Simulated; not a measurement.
The system is Cr3GaN.

```
CELL_PARAMETERS angstrom
3.82920 0.00000 0.00000
0.00000 3.82920 0.00000
0.00000 0.00000 3.82920
ATOMIC_POSITIONS crystal
Ga 0.00000 0.00000 0.00000
Cr 0.50000 0.50000 0.00000
Cr 0.00000 0.50000 0.50000
Cr 0.50000 0.00000 0.50000
N 0.50000 0.50000 0.50000
```

The cell comes from a database or a generator and needn't be the stable form of this composition.

Base run:

| Property | Result |
| --- | --- |
| Program | unnamed code |
| Functional | PBEsol |
| Potentials or basis | built-in PAW |
| Cutoff | 420 eV (not typed: the program's choice for these potentials) |
| k mesh | 6 × 6 × 6 |
| Occupations | fermi-dirac, width 0.05 eV |
| Spin | collinear spin, ferromagnetic start |
| Starting moments | [0.0, 0.7333333333, 0.7333333333, 0.7333333333, 0.0] μB |
| Fixed moment | 2.2 μB |

Its results: pressure -7.8 GPa; site moments Ga -0.02; Cr +0.59; N -0.04 μB.

Question: The run is repeated on the same cell with these changes: fixed moment from 2.2 μB to 13.5 μB; moments at the start from [0.0, 0.73, 0.73, 0.73, 0.0] to [0.0, 4.5, 4.5, 4.5, 0.0]. What comes out?

Answer: Pressure 65.0 GPa; site moments Ga +0.43; Cr +2.94; N +0.12 μB.

Caveats: the total moment is fixed, so each spin has its own Fermi level; only a ferromagnetic start was run, and an antiferromagnetic order may lie lower in energy; the PAW data sets come from PBE, with cores solved anew for the run's functional, which leaves a small shift of forces and pressure; the thresholds are loose for stress; the pressure on the cell as given is tens of GPa (some runs).

Cost: of two timed runs behind this (PBEsol single point; inputs of 5 atoms), the shorter took 3.4 s of wall time and the longer 4 s, on 2 threads of Arm Neoverse V2. Launch command: `dft run input.yaml --threads 2 --pin off --max-ram 5632MiB --backend cpu --events-out ev --progress --plain --runs-dir out`. The hosts were shared with other jobs. The program was a development build.
